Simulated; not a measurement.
**LiPb: pressure against volume, fitted**

```xyz
2
Lattice="2.4935 1.4396 2.0627 -2.4935 1.4396 2.0627 0.0000 -2.8792 2.0627" Properties=species:S:1:pos:R:3 pbc="T T T"
Li    0.0000    0.0000    3.0940
Pb    0.0000    0.0000    0.0000
```

Atom numbers follow the list: Li1, Pb2.

The cell is COD entry 1523130, as deposited and not checked against the literature; nothing was relaxed.

No spin–orbit coupling, which matters for the heavy atoms here.

All numbers below come from DFT, PBEsol, all-electron LAPW, scalar-relativistic.

The runs use a Γ-centred 10×10×10 k mesh, Fermi–Dirac smearing of 0.03 eV, basis error target 1 meV/atom, no spin polarisation.

The cell is scaled evenly. Fractional coordinates are held (clamped ions).

```tsv
V (Å³/atom)	P (GPa)
21.325	0.44
21.769	-0.33
21.991	-0.68
22.213	-1.01
22.435	-1.32
22.657	-1.62
23.102	-2.15
23.546	-2.61
```

Q: Fit a third-order Birch–Murnaghan curve to the pressures.

A: P = (3B0/2)(y^(7/2) − y^(5/2))[1 + (3/4)(B0′ − 4)(y − 1)] with y = (V0/V)^(2/3) fits within 0.01 GPa for V0 = 21.572 Å³/atom, B0 = 37.2 GPa and B0′ = 5.05.

Q: Predict the pressure at the withheld volume, 20.880 Å³/atom.

A: There y = 1.0220, so the fit gives 1.32 GPa; the run gave 1.31 GPa.

Run times: 8 timed runs behind this (inputs of 2 atoms) took 15 to 19 s of wall time each (median 15 s), on one thread of Arm Neoverse V2. Launch command: `dft run input.yaml --threads 1 --pin off --max-ram 3072MiB --backend cpu --events-out ev --progress --plain --runs-dir out`. The hosts were shared, so the times are rough. The program was a development build.
